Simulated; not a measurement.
# TaN (P6_3mc): reference runs

Aim: a first look at TaN with PBE, on the cell as given and on a disturbed one.

Program: an electronic-structure code. These are calculated values, not measurements. Logs are shortened: lines on timing, memory, paths and dates and some standing lists are left out, and cuts for length are marked.

**1. The structure**

It takes space group P6_3mc (No. 186, hexagonal). The conventional cell has a = 3.050 Å, b = 3.050 Å, c = 4.940 Å, α = 90.00°, β = 90.00°, γ = 120.00°. Around Ta (site symmetry 3m) lie 4 N at 1.85 to 1.90 Å. N (site symmetry 3m) has 4 Ta at 1.85 to 1.90 Å as nearest neighbours.

**2. Single point, PBE**

input.yaml reads:

```yaml
crystal:
  lattice:
    - [3.05000204, 0.0, 0.0]
    - [-1.52500102, 2.64137925, 0.0]
    - [0.0, 0.0, 4.94000153]
  atoms:
    - { symbol: Ta, position: [0.3333333333, 0.6666666667, 0.0] }
    - { symbol: Ta, position: [0.6666666667, 0.3333333333, 0.5] }
    - { symbol: "N", position: [0.3333333333, 0.6666666667, 0.385] }
    - { symbol: "N", position: [0.6666666667, 0.3333333333, 0.885] }
hamiltonian:
  xc: pbe
  pseudopotentials: { kind: paw }
kpoints:
  mp_grid: { grid: [10, 10, 6] }
scf:
  occupations: { method: fermi_dirac, width: 0.05 }
output:
  forces: true
  stress: true
  eigenvalues: true
```

Potentials or basis: built-in PAW.

Command:

```console
$ dft run input.yaml --threads 2 --pin off --max-ram 5632MiB --backend cpu --events-out ev --progress --plain --runs-dir out
```

What it wrote:

```text
Warning: RAYON_NUM_THREADS=2 ignored (pool sized by the plan → 2); use --threads N
Engine: dft, x86_64-unknown-linux-gnu
Pseudopotentials: kind: paw
Pseudopotential: Ta, paw, valence charge 13, recommended cutoff 420 eV (normal), Ta.paw
Pseudopotential: N, paw, valence charge 5, recommended cutoff 420 eV (normal), N.paw
Functional definition: PBE
  parameter kappa = 0.804
  parameter beta = 0.06672455060314922
  exchange = pbe_x(kappa = kappa, mu = beta*pi^2/3)
  correlation = pbe_c(beta = beta)
Crystal: 4 atoms, lattice volume = 39.798 Å³
Basis set: ecut = 420 eV, 785 PW (Γ), exchange–correlation on 48×48×72 points (8 copies of the dense FFT grid, shifted against one another)
Bands: 22, of which v1, the nominal top of the filled ones, is band 18 counted from 1 (17 counted from 0)
Symmetry: 12 space group operations
Space group: P63mc (ITA 186), of the structure as read, at distance tolerance 3.4e-5 Å
k-points: 56 of 600 (time reversal used)
Non-local potential: Ta, projectors of the file, l = 0: 3, l = 1: 2, l = 2: 2, l = 3: 1
Non-local potential: N, projectors of the file, l = 0: 2, l = 1: 2, l = 2: 1
PAW form: soft (Blöchl's): semilocal exchange-correlation on the pseudo side does not see the compensation charge
PAW one-centre angular grid: Ta, 590 points (default); XC on 64 Gauss nodes
PAW one-centre angular grid: N, 110 points (default); XC on 64 Gauss nodes
Initial density: superposition of atomic densities (neutral atoms: chi_scale 0, normalization atom), corrected by the library's trained network
Initial wavefunctions: pseudopotential atomic-orbital guess
Functional: x = pbe(κ = 0.804, μ = 0.2195149727645171), c = pbe(β = 0.06672455060314922)
SCF iter   1: F=—  HF=-20630.041792 eV  |F-HF|=—  |Δ(HF+E_count)|=         —  Δρ=2.48e-2  dr2=2.31e-1  ethr=1.77e-3  ⟨swp⟩=5.8  Hψ=5818  notcnv=0
preconditioner: auto → Kerker (q_TF=auto, 2.683 Å⁻¹)  [metal: Δε(μ)=0.100 eV  Ē_g=10.208 eV  σ=0.050 eV  W_gap=0.39  n_scr=10 (ndim 8)  ℏωp=26.3 eV  f_vac=0.000  D(μ)=1.59/eV (n_scr^D=10)]
SCF iter   2: F=—  HF=-20629.984641 eV  |F-HF|=—  |Δ(HF+E_count)|=   5.72e-2  Δρ=6.61e-3  dr2=1.30e-2  ethr=6.42e-4  ⟨swp⟩=2.2  Hψ=2158  notcnv=0
SCF iter   3: F=—  HF=-20629.982845 eV  |F-HF|=—  |Δ(HF+E_count)|=   1.80e-3  Δρ=3.05e-3  dr2=2.32e-3  ethr=3.60e-5  ⟨swp⟩=2.0  Hψ=1533  notcnv=0
SCF iter   4: F=—  HF=-20629.982720 eV  |F-HF|=—  |Δ(HF+E_count)|=   1.25e-4  Δρ=4.50e-4  dr2=6.25e-5  ethr=6.44e-6  ⟨swp⟩=2.2  Hψ=1786  notcnv=0
SCF iter   5: F=—  HF=-20629.982744 eV  |F-HF|=—  |Δ(HF+E_count)|=   2.45e-5  Δρ=1.12e-4  dr2=3.03e-6  ethr=1.74e-7  ⟨swp⟩=2.7  Hψ=2126  notcnv=0
SCF iter   6: F=-20629.982744 eV  HF=-20629.982744 eV  |F-HF|=8.75e-9  |Δ(HF+E_count)|=   3.65e-7  Δρ=1.90e-5  dr2=8.82e-8  ethr=2.78e-10  ⟨swp⟩=4.4  Hψ=5819  notcnv=0
SCF 1 converged in 6 iterations: F = -20629.982744 eV  dr2 = 8.82e-8
SCF converged after 6 iterations
Free energy (F): -20629.982744 eV
Harris-Foulkes:  -20629.982744 eV  (|F-HF|=8.75e-9)
Internal energy: -20629.968920 eV  (E = F + TS)
E sigma→0 (E₀):  -20629.975832 eV
Entropy (-TS):   -0.013824 eV (-3.456 meV/atom)
Fermi energy:    22.745235 eV
--- Per-component energies (eV) ---
  E_band       = -46.581015
  E_kinetic    = 1043.982443
  E_local      = -1346.319247  (includes V_loc(G=0)·N_el)
  E_nonlocal   = 134.261600
  E_hartree    = 487.389313
  E_xc         = -569.374244
  E_vxc        = -577.100112  (∫ρ·V_xc dr)
  E_paw        = -17057.596484  (= ΣΔE_a)
  E_vpaw       = -276.179966  (= ΣTr[D̂ρ^β])
  E_aug_tail   = 0.000609  (compensation charges beyond the density's cutoff)
  E_ewald      = -3322.312910
  E_smearing   = -0.013824  (= −TS)
  E_closure    = -0.000000  (closes the sum)
  Σ components = -20629.982744   (vs F -20629.982744, Δ=0.00e0)
--- Forces (eV/Å), atoms counted from 1 ---
  atom   1  Ta    -0.00000000     0.00000000     2.39123732
  atom   2  Ta    -0.00000000    -0.00000000     2.39123732
  atom   3  N      0.00000000     0.00000000    -2.39114148
  atom   4  N      0.00000000     0.00000000    -2.39114148
  max |Σ_I F_I| component: 1.92e-4 eV/Å
--- Stress (GPa, compression-positive) ---
      145.543001       0.000000      -0.000000
        0.000000     145.543001      -0.000000
        0.000000      -0.000000     120.235705
  P = ⅓ Tr σ = 137.1072 GPa (1371.072 kbar)
--- Band table (eV; the first three rows and the last of 56) ---
  k-point 0: bands = ["-45.5693", "-45.4729", "-13.3620", "-12.2549", "-12.2549", "-12.0633", "-12.0633", "-12.0007", "3.4484", "5.0360", "13.8857", "13.8857", "14.2247", "14.8452", "14.8452", "15.1619", "21.9167", "21.9167", "22.3479", "24.8570", "25.4119", "25.4119"]
  k-point 1: bands = ["-45.5629", "-45.4794", "-13.2800", "-12.2422", "-12.2422", "-12.1032", "-12.0763", "-12.0763", "3.6178", "5.0007", "13.9267", "13.9267", "14.0304", "14.7536", "14.7536", "14.7943", "22.1790", "22.1790", "22.7340", "25.1732", "25.3740", "25.3740"]
  k-point 2: bands = ["-45.5453", "-45.4971", "-13.0506", "-12.3734", "-12.2075", "-12.2075", "-12.1117", "-12.1117", "4.0428", "4.8515", "13.6991", "14.0541", "14.0541", "14.0925", "14.5270", "14.5270", "22.9129", "22.9129", "23.6128", "24.9280", "24.9280", "25.2258"]
  k-point 55: bands = ["-45.4530", "-45.4530", "-13.2973", "-13.2973", "-12.7347", "-12.7347", "-12.2845", "-12.2845", "6.0541", "6.0541", "13.8178", "13.8178", "15.1429", "15.1429", "16.4830", "16.4830", "20.9490", "20.9490", "24.6175", "24.6175", "25.6471", "25.6471"]
```

It took 4.5 s on 2 threads of Intel Xeon at 2.50GHz (Skylake/Cascade Lake), shared host; peak memory 0.37 GiB.

What came out:

* Free energy: -20629.9827 eV
* Pressure: 137.1 GPa
* Largest force: 2.391 eV/Å
* Band gap on the k mesh: none (metal or under the smearing width)

Forces in eV/Å, atoms in the order of the input:
```
Ta   0.000  0.000  2.391
Ta   0.000  0.000  2.391
N    0.000  0.000 -2.391
N    0.000  0.000 -2.391
```

Caveat: the pressure on the cell as given is tens of GPa; the pressure holds a Pulay correction of +0.5 GPa for the finite cutoff; forces of over 1 eV/Å show positions far from the minimum, so gaps and moduli don't describe the material at rest.

**3. Single point, PBE (atoms moved at random, drawn with an rms of 0.05 Å)**

input.yaml reads:

```yaml
crystal:
  lattice:
    - [3.05000204, 0.0, 0.0]
    - [-1.52500102, 2.64137925, 0.0]
    - [0.0, 0.0, 4.94000153]
  atoms:
    - { symbol: Ta, position: [0.334361, 0.667163, 0.005172] }
    - { symbol: Ta, position: [0.653394, 0.320948, 0.489911] }
    - { symbol: "N", position: [0.319344, 0.651389, 0.382801] }
    - { symbol: "N", position: [0.674737, 0.329947, 0.883975] }
hamiltonian:
  xc: pbe
  pseudopotentials: { kind: paw }
kpoints:
  mp_grid: { grid: [10, 10, 6] }
scf:
  occupations: { method: fermi_dirac, width: 0.05 }
output:
  forces: true
  stress: true
  eigenvalues: true
```

Potentials or basis: built-in PAW.

Command:

```console
$ dft run input.yaml --threads 2 --pin off --max-ram 5632MiB --backend cpu --events-out ev --progress --plain --runs-dir out
```

Run time: 21 s. Hardware: 2 threads of Intel Xeon at 2.50GHz (Skylake/Cascade Lake), shared host; peak memory 0.55 GiB.

Results (log left out):

- Free energy: -20629.9009 eV
- Pressure: 138.0 GPa
- Largest force: 3.604 eV/Å
- Band gap on the k mesh: none (metal or under the smearing width)

Forces on the atoms (eV/Å):
```
Ta   0.775 -0.385  1.151
Ta   0.149 -0.138  3.439
N   -0.120  0.207 -1.090
N   -0.803  0.316 -3.499
```

Stress tensor (GPa, compression positive):
```
146.30   3.30   2.23
  3.30 147.66  -1.35
  2.23  -1.35 119.94
```

Levels at points of the mesh, in eV from the Fermi level:
| k point | band 14 | band 15 | band 16 | band 17 | band 18 | band 19 | band 20 | band 21 | band 22 |
| --- | --- | --- | --- | --- | --- | --- | --- | --- | --- |
| (0.00, 0.00, 0.00) | -7.85 | -7.79 | -7.55 | -0.86 | -0.75 | -0.43 | 2.25 | 2.55 | 2.87 |
| (0.00, 0.00, -0.50) | -8.69 | -8.24 | -8.18 | 0.91 | 1.04 | 1.42 | 1.46 | 1.71 | 2.04 |
| (0.00, -0.50, 0.00) | -6.40 | -6.17 | -5.23 | -2.47 | -1.03 | 0.43 | 1.42 | 2.03 | 3.77 |
| (0.00, -0.50, -0.50) | -6.65 | -6.33 | -6.29 | -0.57 | -0.38 | 1.92 | 2.09 | 2.23 | 2.64 |
| (-0.50, 0.00, 0.00) | -6.38 | -6.06 | -5.17 | -2.41 | -1.06 | 0.29 | 1.35 | 1.99 | 3.79 |
| (-0.50, 0.00, -0.50) | -6.64 | -6.32 | -6.27 | -0.66 | -0.46 | 1.97 | 2.06 | 2.28 | 2.59 |
| (-0.50, -0.50, 0.00) | -6.39 | -6.22 | -5.23 | -2.47 | -0.95 | 0.51 | 1.40 | 2.15 | 3.78 |
| (-0.50, -0.50, -0.50) | -6.69 | -6.35 | -6.33 | -0.46 | -0.41 | 1.93 | 2.16 | 2.27 | 2.54 |

Caveat: the cell as given lies far from equilibrium; the pressure holds a Pulay correction of +0.5 GPa for the finite cutoff. Spin-orbit coupling is left out, which matters for the levels of Ta.
